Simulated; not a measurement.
# SO₂: the gap against volume

SO₂, Aea2, a = 6.097 Å, b = 5.910 Å, c = 6.180 Å. The structure is a COD entry; whether it is the stable form wasn't checked. The program: PBE+D3(BJ), PAW, 420 eV, Γ-centred 4×6×6 mesh on 6 atoms, Gaussian smearing 0.02 eV; no spin polarisation. Shape and atoms are relaxed at each volume; x = ln(V/V0) with V0 = 18.559 Å³/atom. The gap is read at the mesh points alone.

```
      x gap y (eV)
-0.1278       2.335
-0.0943       2.420
-0.0619       2.498
-0.0305       2.569
 0.0000       2.633
 0.0296       2.689
 0.0583       2.741
 0.0953           ?
```

Task: Fit a straight line to the other rows, give the volume deformation potential of the gap and its pressure coefficient, and predict the missing gap. B0 = 7.5 GPa.

Result: Means x = -0.03237, y = 2.5550; Σ(Δx)² = 0.02693, ΣΔxΔy = 0.05876; the slope is their ratio. y = 2.6256 + 2.1821 x. The slope is the deformation potential a = dE_g/d ln V = 2.18 eV, and dE_g/dP = −a/B0 = -291 meV/GPa. With a term in x² added, the coefficient of x becomes 2.009, 8 % less, which shows how far this figure hangs on the form. At x = 0.0953 the fit asked for gives 2.834 eV. The run gave 2.805 eV, so the fit is 0.029 eV too high, 6.2 % of the span of the series, against an rms of 0.008 eV on the fitted rows. The row lies outside the fitted range. With a term in x² added, a fit to the same known rows predicts 2.801 eV, so most of the miss is curvature that the known rows already hold.

Semilocal functionals give gaps under the measured ones; changes of the gap mostly carry over better.

Wall-clock times with 6 atoms in the input, where recorded: PBE+D3(BJ) fixed-volume relaxation (7 runs), 46 to 68 s each; PBE+D3(BJ) cell relaxation, 64 s. They ran on one thread of Arm Neoverse V2. Launch command: `dft run input.yaml --threads 1 --pin off --max-ram 2560MiB --backend cpu --events-out ev --progress --plain --runs-dir out`. Each time covers all that its run computed. The hosts were shared, and the program was a development build.
